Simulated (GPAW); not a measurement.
A run of GPAW 26.7.0 is set up as follows.

run.py

```python
from ase.dft.bandgap import bandgap
from ase.io import read, write
from gpaw import GPAW, PW

atoms = read('POSCAR')

calc = GPAW(mode=PW(600),
            xc='TB09',
            kpts={'size': (8, 8, 8), 'gamma': True},
            occupations={'name': 'fermi-dirac', 'width': 0.05},
            nbands=11,
            convergence={'density': 1e-05, 'energy': 1e-05},
            eigensolver='cg',
            maxiter=150,
            txt='gpaw.txt')
atoms.calc = calc
energy = atoms.get_potential_energy()
calc.write('gs.gpw')
write('result.traj', atoms)
print('Fermi level:', round(calc.get_fermi_level(), 4), 'eV')
print(f'Gap: {bandgap(calc)[0]:.4f} eV, direct: {bandgap(calc, direct=True)[0]:.4f} eV')
```

File POSCAR:

```
AlP
1.0
    0.0000000000      2.7255000000      2.7255000000
    2.7255000000      0.0000000000      2.7255000000
    2.7255000000      2.7255000000      0.0000000000
P Al
1 1
Direct
    0.7500000000      0.7500000000      0.7500000000
    0.0000000000      0.0000000000      0.0000000000
```

Potentials or basis: GPAW PAW data sets for LDA (gpaw-data 1.2.1), pw.

Launch:

```console
$ OMP_NUM_THREADS=1 python run.py
```

Question: What does it give for the band gap on the k mesh?

Answer: 2.35 eV, indirect (least direct gap 4.30 eV).

Caveat: a model potential gives levels but no total energy.

**Measured values to compare with.**

A printed reference work, data compilation reports, for a bulk crystal of AlP at 4.2 K: band gap 2.505 eV (indirect).

Measured gap of AlP: 2.505 eV (indirect; 4.2 K; a printed reference work, data compilation). This calculation gives 2.35 eV (-0.15 eV). The value is that of TB-mBJ on a finite k mesh, which can miss the band edges, without temperature or zero-point motion.

Cost: the TB-mBJ single point behind this (2 atoms in its input) needed 24 s of wall time on one thread of Intel Xeon Platinum 8488C (Sapphire Rapids). The host was shared, so the time is rough.
